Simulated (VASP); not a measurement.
SiRu:

```xyz
2
Lattice="2.9161 0.0000 0.0000 0.0000 2.9161 0.0000 0.0000 0.0000 2.9161" Properties=species:S:1:pos:R:3 pbc="T T T"
Si    1.4581    1.4581    1.4581
Ru    0.0000    0.0000    0.0000
```

The cell comes from a database or a generator and needn't be the stable form of this composition.

* Program: VASP 6.6.1
* Task: relaxation of cell and atoms
* Functional: PBE
* Potentials or basis: VASP PAW PBE potentials, release 64 (Si, Ru_pv)
* Cutoff: 600 eV
* k mesh: 14 × 14 × 14
* Occupations: gaussian, width 0.1 eV
* Spin: no spin polarisation

At the start: pressure 5.4 GPa; volume 12.40 Å³/atom.

Where does the relaxation end?

Over 3 steps the energy falls by 4.1 meV/atom and the volume is 12.65 Å³/atom (+2.1 %); space group Pm-3m (No. 221, to 0.05 Å).

Step by step:
```csv
step,energy change (eV),largest force (eV/Å),pressure (GPa),volume (Å³)
1,0.0000,0.0000,5.37,24.80
2,0.0218,0.0000,-9.08,26.32
3,-0.0082,0.0000,-0.05,25.31
```

Final structure:
```yaml
crystal:
  lattice:
    - [2.93593, 0.00000, 0.00000]
    - [0.00000, 2.93593, 0.00000]
    - [0.00000, 0.00000, 2.93593]
  atoms:
    - { symbol: Si, position: [0.50000, 0.50000, 0.50000] }
    - { symbol: Ru, position: [0.00000, 0.00000, 0.00000] }
```

Time and hardware: the PBE cell relaxation behind this (2 atoms in its input) took 39 s of wall time on one MPI rank of Intel Xeon Platinum 8488C (Sapphire Rapids). Launch command: `mpirun -np 1 vasp_std > vasp.out`. The host was shared with other jobs, which can slow a run.
